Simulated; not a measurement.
Runs of the program on HfPbO3. Symmetry: Pm-3m, No. 221, cubic system. The conventional cell has a = 4.155 Å, b = 4.155 Å, c = 4.155 Å, α = 90.00°, β = 90.00°, γ = 90.00°. Pb (site symmetry m-3m) has 12 O at 2.94 Å as nearest neighbours. Hf (site symmetry m-3m) has 6 O at 2.08 Å as nearest neighbours. Around O (site symmetry 4/mmm) lie 2 Hf at 2.08 Å. The cell comes from a database or a generator and needn't be the stable form of this composition.

| cell | target pressure (GPa) | gap on the mesh (eV) | pressure (GPa) |
| --- | --- | --- | --- |
| relaxed to 20 GPa | 20 | 2.84 | 20.0 |
| relaxed to 30 GPa | 30 | (a) | 30.0 |
| relaxed to 5 GPa | 5 | 2.79 | 5.0 |
| relaxed to 2 GPa | 2 | (b) | 2.0 |
| relaxed to 10 GPa | 10 | 2.81 | 10.0 |
| relaxed | 0 | 2.71 | 0.0 |

Alike in all rows: task relaxation of cell and atoms; level PBEsol; potentials or basis built-in PAW; no spin polarisation; k mesh 7 × 7 × 7; cutoff (eV) 420; smearing fermi-dirac 0.05 eV.

Question: Estimate the missing entries.

Answer: (a) 2.87; (b) 2.75.

Caveats: odd divisions of the mesh miss points on the zone boundary, where band edges often lie, so the gap on the mesh can be too wide; the plane-wave basis is chosen anew once the cell has moved, so the energies of steps on either side of that aren't comparable; spin-orbit coupling is left out, which as a rule narrows the gap of such compounds by several tenths of an eV; the PAW data sets come from PBE, with cores solved anew for the run's functional, which leaves a small shift of forces and pressure.

A k mesh can miss the band edges, and the runs leave out spin-orbit coupling on Hf, Pb.

Run times: 6 timed runs behind this (PBEsol cell relaxation; inputs of 5 atoms) needed 15 to 18 s of wall time each (median 16 s), on 2 threads of Arm Neoverse V1. Launch command: `dft run input.yaml --threads 2 --pin off --max-ram 5632MiB --backend cpu --events-out ev --progress --plain --runs-dir out`. The hosts were shared, so the times are rough. The program was a development build.
